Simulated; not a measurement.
Input and command of a calculation (plane waves; scalar-relativistic PAW potentials unless the input names others):

```yaml
crystal:
  lattice:
    - [2.29263949, 0.00188795, 0.0]
    - [-1.14474426, 1.9070039, 0.0]
    - [0.0, 0.0, 3.6343455]
  atoms:
    - { symbol: In, position: [0.6656248262, 0.3312695157, 0.4989748644] }
    - { symbol: In, position: [0.3343751738, 0.6687304843, -0.0010251356] }
    - { symbol: P, position: [0.6727677237, 0.3448877864, 0.8760261356] }
    - { symbol: P, position: [0.3272322763, 0.6551122136, 0.3760261356] }
basis:
  ecutwfc: 420
kpoints:
  mp_grid: { grid: [12, 12, 6] }
hamiltonian:
  xc: pbe
scf:
  occupations: { method: gaussian, width: 0.02 }
  max_iter: 60
output:
  forces: true
  eigenvalues: true
  stress: true
```

```bash
dft run input.yaml --threads 1 --pin off --max-ram 2560MiB --backend cpu --events-out ev --progress --plain --runs-dir out
```

Abridged log:
```
Basis set: ecut = 420 eV, 313 PW (Γ), exchange–correlation on 32×30×50 points (8 copies of the dense FFT grid, shifted against one another)
Bands: 22, of which v1, the nominal top of the filled ones, is band 18 counted from 1 (17 counted from 0)
Symmetry: 2 space group operations
k-points: 296 of 864 (time reversal used)
SCF iter   1: F=—  HF=-12418.187766 eV  |F-HF|=—  |Δ(HF+E_count)|=         —  Δρ=4.97e-1  dr2=1.90e1  ethr=1.77e-3  ⟨swp⟩=37.5  Hψ=125621  notcnv=1  defer=2
SCF iter   2: F=—  HF=-12410.269510 eV  |F-HF|=—  |Δ(HF+E_count)|=    7.92e0  Δρ=2.72e-1  dr2=5.77e0  ethr=1.77e-3  ⟨swp⟩=13.1  Hψ=43911  notcnv=0  defer=73
SCF iter   3: F=—  HF=-12407.466065 eV  |F-HF|=—  |Δ(HF+E_count)|=    2.80e0  Δρ=9.69e-3  dr2=5.58e-3  ethr=1.77e-3  ⟨swp⟩=13.3  Hψ=44745  notcnv=0  defer=85
SCF iter   4: F=—  HF=-12407.476756 eV  |F-HF|=—  |Δ(HF+E_count)|=   1.07e-2  Δρ=6.00e-3  dr2=3.61e-3  ethr=1.55e-5  ⟨swp⟩=12.2  Hψ=53077  notcnv=0  defer=59
SCF iter   5: F=—  HF=-12407.475002 eV  |F-HF|=—  |Δ(HF+E_count)|=   1.75e-3  Δρ=1.48e-3  dr2=1.71e-4  ethr=1.00e-5  ⟨swp⟩=5.4  Hψ=24613  notcnv=0  defer=53
SCF iter   6: F=—  HF=-12407.475039 eV  |F-HF|=—  |Δ(HF+E_count)|=   3.67e-5  Δρ=5.19e-4  dr2=2.79e-5  ethr=4.75e-7  ⟨swp⟩=7.5  Hψ=33474  notcnv=0  defer=53
SCF iter   7: F=—  HF=-12407.475021 eV  |F-HF|=—  |Δ(HF+E_count)|=   1.84e-5  Δρ=2.27e-4  dr2=5.17e-6  ethr=7.75e-8  ⟨swp⟩=5.4  Hψ=21813  notcnv=0  defer=53
SCF iter   8: F=-12407.475019 eV  HF=-12407.475019 eV  |F-HF|=2.13e-8  |Δ(HF+E_count)|=   2.08e-6  Δρ=1.96e-5  dr2=2.89e-8  ethr=2.78e-10  ⟨swp⟩=55.4  Hψ=212063  notcnv=0
SCF 1 converged in 8 iterations: F = -12407.475019 eV  dr2 = 2.89e-8
SCF converged after 8 iterations
Free energy (F): -12407.475019 eV
Harris-Foulkes:  -12407.475019 eV  (|F-HF|=2.13e-8)
Internal energy: -12407.474767 eV  (E = F + TS)
E sigma→0 (E₀):  -12407.474893 eV
Entropy (-TS):   -0.000252 eV (-0.063 meV/atom)
Fermi energy:    64.926790 eV
--- Forces (eV/Å), atoms counted from 1 ---
  atom   1  In     0.27154713     6.56712984     1.31234787
  atom   2  In    -0.27154713    -6.56712984     1.31234787
  atom   3  P      0.34317823     8.79395850    -1.31259441
  atom   4  P     -0.34317823    -8.79395850    -1.31259441
--- Stress (GPa, compression-positive) ---
     5027.049782       1.800814       0.000000
        1.800817    4964.866609       0.000000
        0.000000       0.000000    4994.113111
  P = ⅓ Tr σ = 4995.3432 GPa (49953.432 kbar)
```

Q: The run was meant for a cell not far from equilibrium. What is wrong with this input?

A: The fault is a lattice far too small (lattice vectors times 0.529). Setting it back cures it. The run converged all the same, with an energy at zero smearing 75.1 eV/atom above the reference's, pressure 4995.34 GPa, largest force 8.898 eV/Å, no gap on the mesh, so convergence alone doesn't show that an input is right. A reference run of the cell with lattice vectors 4.3325 0.0036 0.0000; -2.1633 3.6037 0.0000; 0.0000 0.0000 6.8679 Å and the atoms in their places converged, and the end of its own relaxation has pressure -0.80 GPa, largest force 0.002 eV/Å, gap on the mesh 0.36 eV (its cell was held, or driven to that pressure on purpose).

Time: 42 s on 1 thread of AMD EPYC 7R43 64-Core Processor (Zen 3), on a shared host, peak memory 0.46 GiB.